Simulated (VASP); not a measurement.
# Al2O3 (R-3) in VASP: further runs, part 2 of 2

VASP 6.6.1. Earlier steps stand in the parts before.

## 3. Relaxation of cell and atoms, PBE, target pressure 10 GPa, at which the enthalpy is minimised

INCAR

```
PREC = Accurate
ENCUT = 600
EDIFF = 1E-6
ISMEAR = -1
SIGMA = 0.05
LREAL = F
LASPH = T
NELM = 60
ALGO = Normal
ISIF = 3
LWAVE = F
LCHARG = F
GGA = PE
IBRION = 2
NSW = 40
EDIFFG = -0.01
PSTRESS = 100
```

KPOINTS

```
regular mesh
0
Gamma
  5 5 5
```

POSCAR

```
Al2O3
1.0
    2.3988000139      1.3849478338      4.4627087000
   -2.3988000139      1.3849478338      4.4627087000
    0.0000000000     -2.7698956675      4.4627087000
Al O
4 6
Direct
    0.6931981500      0.6931981500      0.6931981500
    0.3068018500      0.3068018500      0.3068018500
    0.5000000000      0.5000000000      0.5000000000
    0.0000000000      0.0000000000      0.0000000000
    0.1079725200      0.3960377100      0.7203614700
    0.2796385300      0.8920274800      0.6039622900
    0.6039622900      0.2796385300      0.8920274800
    0.3960377100      0.7203614700      0.1079725200
    0.7203614700      0.1079725200      0.3960377100
    0.8920274800      0.6039622900      0.2796385300
```

Potentials or basis: VASP PAW PBE potentials, release 64 (Al, O).

Command:

```console
$ cat potpaw_PBE.64/Al/POTCAR potpaw_PBE.64/O/POTCAR > POTCAR
$ mpirun -np 1 vasp_std > vasp.out
```

The run converged. Its results:

* Free energy: -74.0361 eV
* Relaxed volume: 8.76 Å³/atom
* Relaxed cell: a = 5.212 Å, b = 5.212 Å, c = 5.212 Å, α = 54.62°, β = 54.62°, γ = 54.62°
* Space group after relaxing (to 0.05 Å): R-3 (No. 148)
* Energy change on relaxing (the enthalpy is what falls): +6.2 meV/atom
* Ionic steps: 11
* Pressure after relaxing: 10.0 GPa
* Band gap on the k mesh: 6.18 eV, direct

Step by step:
| step | energy change (eV) | largest force (eV/Å) | pressure (GPa) | volume (Å³) |
| --- | --- | --- | --- | --- |
| 1 | 0.0000 | 0.2434 | 7.63 | 88.96 |
| 2 | 0.0868 | 0.1279 | 11.51 | 87.28 |
| 3 | 0.0722 | 0.1403 | 10.96 | 87.50 |
| 4 | 0.0558 | 0.1019 | 9.59 | 87.69 |
| 5 | 0.0577 | 0.1012 | 9.85 | 87.66 |
| 6 | 0.0610 | 0.0460 | 10.03 | 87.59 |
| 7 | 0.0615 | 0.0405 | 10.05 | 87.58 |
| 8 | 0.0605 | 0.0132 | 9.99 | 87.59 |
| 9 | 0.0604 | 0.0132 | 9.97 | 87.59 |
| 10 | 0.0604 | 0.0129 | 9.97 | 87.59 |
| 11 | 0.0616 | 0.0017 | 10.02 | 87.57 |

Final structure:
```yaml
crystal:
  lattice:
    - [2.39143, 1.38069, 4.42039]
    - [-2.39143, 1.38069, 4.42039]
    - [0.00000, -2.76139, 4.42039]
  atoms:
    - { symbol: Al, position: [0.69457, 0.69457, 0.69457] }
    - { symbol: Al, position: [0.30543, 0.30543, 0.30543] }
    - { symbol: Al, position: [0.50000, 0.50000, 0.50000] }
    - { symbol: Al, position: [0.00000, 0.00000, 0.00000] }
    - { symbol: O, position: [0.10837, 0.39599, 0.72353] }
    - { symbol: O, position: [0.27647, 0.89163, 0.60401] }
    - { symbol: O, position: [0.60401, 0.27647, 0.89163] }
    - { symbol: O, position: [0.39599, 0.72353, 0.10837] }
    - { symbol: O, position: [0.72353, 0.10837, 0.39599] }
    - { symbol: O, position: [0.89163, 0.60401, 0.27647] }
```

Levels at points of the mesh, in eV from the valence-band top:
```
           k point  band 21  band 22  band 23  band 24  band 25  band 26  band 27  band 28
(0.00, 0.00, 0.00)    -0.78    -0.04    -0.04     0.00     6.18     9.04    11.05    11.85
```

Caveat: the cell is relaxed towards a set pressure, so the enthalpy falls and the energy may rise.

## 4. Relaxation of cell and atoms, PBE, target pressure 20 GPa, at which the enthalpy is minimised

Changes to INCAR since step 3:

```diff
@@ -16,2 +16,2 @@
 EDIFFG = -0.01
-PSTRESS = 100
+PSTRESS = 200
```

KPOINTS is that of step 3.

POSCAR is that of step 3.

Command:

```console
$ cat potpaw_PBE.64/Al/POTCAR potpaw_PBE.64/O/POTCAR > POTCAR
$ mpirun -np 1 vasp_std > vasp.out
```

Hardware: 1 thread of Intel Xeon 6975P-C (Granite Rapids), shared host.

Results (log left out):

| Item | Value |
| --- | --- |
| Free energy | -73.7116 eV |
| Relaxed volume | 8.41 Å³/atom |
| Relaxed cell | a = 5.128 Å, b = 5.128 Å, c = 5.128 Å, α = 54.92°, β = 54.92°, γ = 54.92° |
| Space group after relaxing (to 0.05 Å) | R-3 (No. 148) |
| Energy change on relaxing (the enthalpy is what falls) | +38.6 meV/atom |
| Ionic steps | 10 |
| Pressure after relaxing | 20.1 GPa |
| Largest force after relaxing | 0.005 eV/Å |
| Band gap on the k mesh | 6.55 eV, direct |

Forces in eV/Å, atoms in the order of the input:
```
Al   0.000  0.000  0.002
Al   0.000  0.000 -0.002
Al   0.000  0.000  0.000
Al   0.000  0.000  0.000
O    0.004 -0.003  0.002
O    0.000 -0.005 -0.002
O    0.005  0.002 -0.002
O   -0.005 -0.002  0.002
O    0.000  0.005  0.002
O   -0.004  0.003 -0.002
```

Step by step:
```csv
step,energy change (eV),largest force (eV/Å),pressure (GPa),volume (Å³)
1,0.0000,0.2434,7.63,88.96
2,1.0862,0.7733,36.74,80.41
3,0.3580,0.4924,20.53,84.66
4,0.3763,0.2115,20.05,84.21
5,0.3798,0.2183,19.98,84.18
6,0.3841,0.1051,20.03,84.11
7,0.3839,0.1073,20.03,84.11
8,0.3824,0.0388,19.98,84.11
9,0.3823,0.0367,19.95,84.11
10,0.3860,0.0054,20.05,84.07
```

Final structure:
```yaml
crystal:
  lattice:
    - [2.36464, 1.36523, 4.34052]
    - [-2.36464, 1.36523, 4.34052]
    - [0.00000, -2.73046, 4.34052]
  atoms:
    - { symbol: Al, position: [0.69545, 0.69545, 0.69545] }
    - { symbol: Al, position: [0.30455, 0.30455, 0.30455] }
    - { symbol: Al, position: [0.50000, 0.50000, 0.50000] }
    - { symbol: Al, position: [0.00000, 0.00000, 0.00000] }
    - { symbol: O, position: [0.10879, 0.39577, 0.72605] }
    - { symbol: O, position: [0.27395, 0.89121, 0.60423] }
    - { symbol: O, position: [0.60423, 0.27395, 0.89121] }
    - { symbol: O, position: [0.39577, 0.72605, 0.10879] }
    - { symbol: O, position: [0.72605, 0.10879, 0.39577] }
    - { symbol: O, position: [0.89121, 0.60423, 0.27395] }
```

Levels at points of the mesh, in eV from the valence-band top:
```tsv
k point	band 21	band 22	band 23	band 24	band 25	band 26	band 27	band 28
(0.00, 0.00, 0.00)	-0.86	-0.10	-0.10	0.00	6.55	9.22	11.46	12.05
```

Caveat: the cell is relaxed towards a set pressure, so the enthalpy falls and the energy may rise.

## 5. Relaxation of cell and atoms, PBE, target pressure 30 GPa, at which the enthalpy is minimised

Changes to INCAR since step 4:

```diff
@@ -16,2 +16,2 @@
 EDIFFG = -0.01
-PSTRESS = 200
+PSTRESS = 300
```

KPOINTS is that of step 4.

POSCAR is that of step 4.

Command:

```console
$ cat potpaw_PBE.64/Al/POTCAR potpaw_PBE.64/O/POTCAR > POTCAR
$ mpirun -np 1 vasp_std > vasp.out
```

Results (log left out):

- Free energy: -73.2634 eV
- Relaxed volume: 8.12 Å³/atom
- Relaxed cell: a = 5.057 Å, b = 5.057 Å, c = 5.057 Å, α = 55.17°, β = 55.17°, γ = 55.17°
- Space group after relaxing (to 0.05 Å): R-3 (No. 148)
- Energy change on relaxing (the enthalpy is what falls): +83.4 meV/atom
- Ionic steps: 14
- Pressure after relaxing: 30.0 GPa
- Largest force after relaxing: 0.006 eV/Å
- Band gap on the k mesh: 6.87 eV, direct

Forces on the atoms (eV/Å):
```
Al   0.000  0.000  0.006
Al   0.000  0.000 -0.006
Al   0.000  0.000  0.000
Al   0.000  0.000  0.000
O    0.002  0.000  0.002
O    0.001 -0.002 -0.002
O    0.001  0.002 -0.002
O   -0.001 -0.002  0.002
O   -0.001  0.002  0.002
O   -0.002  0.000 -0.002
```

Stress tensor (GPa, compression positive):
```
29.97  0.00  0.00
 0.00 29.97  0.00
 0.00  0.00 30.08
```

Step by step:
```
step  energy change (eV)  largest force (eV/Å)  pressure (GPa)  volume (Å³)
   1              0.0000                0.2434            7.63        88.96
   2              3.2439                1.6088           71.86        73.91
   3              0.7493                0.7665           29.93        82.19
   4              0.7782                0.7798           30.55        82.03
   5              0.8396                0.3118           30.28        81.24
   6              0.8406                0.3132           30.30        81.24
   7              0.8208                0.1383           29.69        81.28
   8              0.8216                0.1597           29.76        81.28
   9              0.8401                0.0619           30.20        81.16
  10              0.8507                0.0590           30.41        81.10
  11              0.8144                0.0335           29.50        81.30
  12              0.8245                0.0314           29.77        81.24
  13              0.8382                0.0145           30.09        81.17
  14              0.8342                0.0055           30.01        81.19
```

Final structure:
```
Al O
1.0
     2.34174    1.35201    4.27389
    -2.34174    1.35201    4.27389
     0.00000   -2.70401    4.27389
Al O
4 6
Direct
  0.69613 0.69613 0.69613
  0.30387 0.30387 0.30387
  0.50000 0.50000 0.50000
  0.00000 0.00000 0.00000
  0.10914 0.39549 0.72823
  0.27177 0.89086 0.60451
  0.60451 0.27177 0.89086
  0.39549 0.72823 0.10914
  0.72823 0.10914 0.39549
  0.89086 0.60451 0.27177
```

Levels at points of the mesh, in eV from the valence-band top:
```tsv
k point	band 22	band 23	band 24	band 25	band 26	band 27
(0.00, 0.00, 0.00)	-0.17	-0.17	0.00	6.87	9.36	11.82
```

Caveat: the cell is relaxed towards a set pressure, so the enthalpy falls and the energy may rise. As with any semilocal functional, this PBE gap is likely too small.

## 6. Overview

```tsv
cell	target pressure	gap on the mesh (eV)	pressure (GPa)	largest force (eV/Å)
relaxed to 5 GPa	5 GPa	5.95	5.0	-
relaxed to 10 GPa	10 GPa	6.18	10.0	-
relaxed to 20 GPa	20 GPa	6.55	20.1	0.01
relaxed to 30 GPa	30 GPa	6.87	30.0	0.01
```

Alike in all rows: task relaxation of cell and atoms; level PBE; potentials or basis VASP PAW PBE potentials, release 64 (Al, O); no spin polarisation; k mesh 5 × 5 × 5; cutoff (eV) 600; smearing fermi-dirac 0.05 eV.

Caveats: the cell is relaxed towards a set pressure, so the enthalpy falls and the energy may rise; an odd mesh through Γ misses points on the zone boundary, where band edges often lie (some runs).

Absolute energies hang on the potentials; compare differences alone.
